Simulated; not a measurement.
Runs of the program on LaTe. Symmetry: Fm-3m, No. 225, cubic system. The conventional cell has a = 6.436 Å, b = 6.436 Å, c = 6.436 Å, α = 90.00°, β = 90.00°, γ = 90.00°. La (site symmetry m-3m) is surrounded by 6 Te at 3.22 Å. Te (site symmetry m-3m) is surrounded by 6 La at 3.22 Å.

```tsv
task	level	potentials or basis	spin	cell	k mesh	cutoff (eV)	pressure (GPa)	relaxed volume (Å³/atom)
band structure	LDA	all-electron LAPW, scalar-relativistic	off	as given	7 × 7 × 7	163	-2.5	-
relaxation of cell and atoms	BLYP	all-electron LAPW, scalar-relativistic	off	relaxed	7 × 7 × 7	-	0.0	(a)
relaxation of cell and atoms	BLYP+D3(BJ)	all-electron LAPW, scalar-relativistic	off	relaxed	7 × 7 × 7	-	0.0	33.03
band structure	PBEsol	all-electron LAPW, relativistic spinors	SOC, no magnetisation	as given	5 × 5 × 5	164	-1.2	-
band structure	PBEsol	all-electron LAPW, scalar-relativistic	off	as given	7 × 7 × 7	163	-1.2	-
```

Alike in all rows: smearing fermi-dirac 0.05 eV; basis error allowed 0.001 eV/atom.

Q: Estimate the missing entries.

A: (a) 36.43.

Caveats: the k mesh is thin for a metal, which can move the energy by tens of meV per atom (some runs).

Not every run made on this cell is shown here.

Timing: 5 timed runs behind this (inputs of 2 atoms) needed 4.8 to 41 s of wall time each (median 12 s), on 2 threads of various Arm Neoverse and Intel Xeon processors. Of these: LDA band structure, 4.8 s; PBEsol band structure with spin-orbit coupling, 41 s. Each time covers all that its run computed. The hosts were shared, so the times are rough. The program was a development build.
